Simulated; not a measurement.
Al₂Ru: a faulty run and its cure

Someone meant to compute Al₂Ru with r2SCAN, plane waves and PAW and wrote this input.

```yaml
crystal:
  lattice:
    - [-1.56042162, 1.56042162, 4.22180559]
    - [1.56042162, -1.56042162, 4.22180559]
    - [1.56042162, 1.56042162, -4.22180559]
  atoms:
    - { symbol: Al, position: [0.65920219, 0.65920219, 0.0] }
    - { symbol: Al, position: [0.34079781, 0.34079781, 0.0] }
    - { symbol: Ru, position: [0.0, 0.0, 0.0] }
basis:
  ecutwfc: 500
kpoints:
  mp_grid: { grid: [1, 1, 1] }
hamiltonian:
  xc: r2scan
scf:
  occupations: { method: gaussian, width: 0.1 }
output:
  forces: true
  stress: true
  eigenvalues: true
```

Command:

```bash
dft run input.yaml --threads 1 --pin off --max-ram 2560MiB --backend cpu --events-out ev --progress --plain --runs-dir out
```

The program printed (HF is the Harris–Foulkes energy, dr2 the density residual in eV):

```text
Pseudopotential: Ru, paw, valence charge 16, recommended cutoff 500 eV (meta_gga)
Crystal: 3 atoms, lattice volume = 41.119 Å³
Basis set: ecut = 500 eV, 1047 PW (Γ), FFT grids on a1+a3, a2+a3, a3, exchange–correlation on 96×96×144 points (64 copies of the dense FFT grid, shifted against one another)
Bands: 15, of which v1, the nominal top of the filled ones, is band 11 counted from 1 (10 counted from 0)
Symmetry: 16 space group operations
Space group: I4/mmm (ITA 139), of the structure as read, at distance tolerance 3.5e-5 Å
k-points: 1
PAW frozen core: Al, regenerated for the run's functional (the file was generated under x = pbe(κ = 0.804, μ = 0.2195), c = pbe(β = 0.0667))
PAW frozen core: Ru, regenerated for the run's functional (the file was generated under x = pbe(κ = 0.804, μ = 0.2195), c = pbe(β = 0.0667))
Initial density: superposition of atomic densities, corrected by the library's trained network
SCF iter   1: HF=-6973.933662 eV  Δρ=9.92e-2  dr2=7.13e0  dr2_τ=3.10e-1
SCF iter   2: HF=-6974.089271 eV  Δρ=1.27e-1  dr2=1.04e1  dr2_τ=9.39e-1
SCF iter   3: HF=-6972.353410 eV  Δρ=2.86e-2  dr2=2.16e-1  dr2_τ=9.38e-3
SCF iter   4: HF=-6972.359697 eV  Δρ=7.33e-3  dr2=4.90e-2  dr2_τ=1.56e-3
   ...
SCF iter   7: HF=-6972.354441 eV  Δρ=1.34e-4  dr2=9.26e-6  dr2_τ=8.41e-7
SCF iter   8: HF=-6972.354460 eV  Δρ=3.67e-5  dr2=6.45e-7  dr2_τ=1.15e-8
SCF iter   9: F=-6972.354460 eV  HF=-6972.354460 eV  Δρ=2.96e-6  dr2=2.06e-9  dr2_τ=1.24e-10
SCF 1 converged in 9 iterations: F = -6972.354460 eV  dr2 = 2.06e-9
SCF converged after 9 iterations
Free energy (F): -6972.354460 eV
E sigma→0 (E₀):  -6972.354460 eV
Fermi energy:    16.382029 eV
--- Forces (eV/Å), atoms counted from 1 ---
  atom   1  Al     0.00000000     0.00000000    -3.09146803
  atom   2  Al     0.00000000     0.00000000     3.09146803
  atom   3  Ru     0.00000000    -0.00000000    -0.00000000
--- Stress (GPa, compression-positive) ---
       -9.460121       0.000000       0.000000
        0.000000      -9.460121       0.000000
        0.000000       0.000000      43.071681
  P = ⅓ Tr σ = 8.0505 GPa (80.505 kbar)
```

Problem. What is the cause?
A. Lattice vectors converted from bohr twice
B. Lattice vectors in bohr read as angstrom
C. A cutoff far under the potentials' need
D. A smearing wider than the gap allows
E. One k-point for a metal

Solution. E. One point can't sample a Fermi surface. The cure is a converged mesh.

Fix:

```diff
 kpoints:
-  mp_grid: { grid: [1, 1, 1] }
+  mp_grid: { grid: [18, 18, 18] }
```

With the mended input the run converges and gives a pressure of 0.12 GPa, a largest force of 0.018 eV/Å, no gap. The faulty run's energy lay 473 meV per atom higher.

Time of the mended run: 12 s on 1 thread of AMD EPYC 9R45 96-Core Processor (Zen 5) (shared host), peak memory 0.71 GiB.